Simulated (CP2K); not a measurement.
The system is HgS.

```
Hg S
1.0
     4.13778    0.00000    0.00000
     2.06889    3.58342    0.00000
     2.06889    1.19447    3.37848
Hg S
1 1
Cartesian
  0.0000 0.0000 0.0000
  6.2067 3.5834 2.5339
```

Measurements of this composition are mostly on another form, of space group No. 152.

Base run:

| Property | Result |
| --- | --- |
| Program | CP2K 2026.2 |
| Functional | PBE |
| Potentials or basis | POTENTIAL_UZH Hg GTH-PBE-q12, S GTH-PBE-q6; TZV2P-MOLOPT-PBE-GTH basis |
| Density cutoff | 6123 eV |
| k mesh | 8 × 8 × 8 |
| Occupations | fermi-dirac, width 0.05 eV |
| Spin | no spin polarisation |

Its results: band gap on the k mesh none (metal or under the smearing width); pressure 4.7 GPa.

Task: The run is repeated on the same cell with these changes: potentials or basis from POTENTIAL_UZH Hg GTH-PBE-q12, S GTH-PBE-q6; TZV2P-MOLOPT-PBE-GTH basis to POTENTIAL_UZH Hg GTH-PBE-q12, S GTH-PBE-q6; ccGRB-D basis; basis sets from Hg TZV2P-MOLOPT-PBE-GTH-q12, S TZV2P-MOLOPT-PBE-GTH-q6 to Hg ccGRB-D-q12, S ccGRB-D-q6. What comes out?

Result: Band gap on the k mesh none (metal or under the smearing width); pressure 5.7 GPa.

Caveats: the basis of atomic orbitals isn't converged, which shifts pressures, moduli and gaps.

Run times: of two timed runs behind this (inputs of 2 atoms), the shorter needed 14 s of wall time and the longer 36 s, on one thread of Arm Neoverse V2. Launch command: `OMP_NUM_THREADS=1 cp2k.psmp -i hgs_charges.inp -o hgs_charges.out`. The hosts were shared with other jobs, which can slow a run.
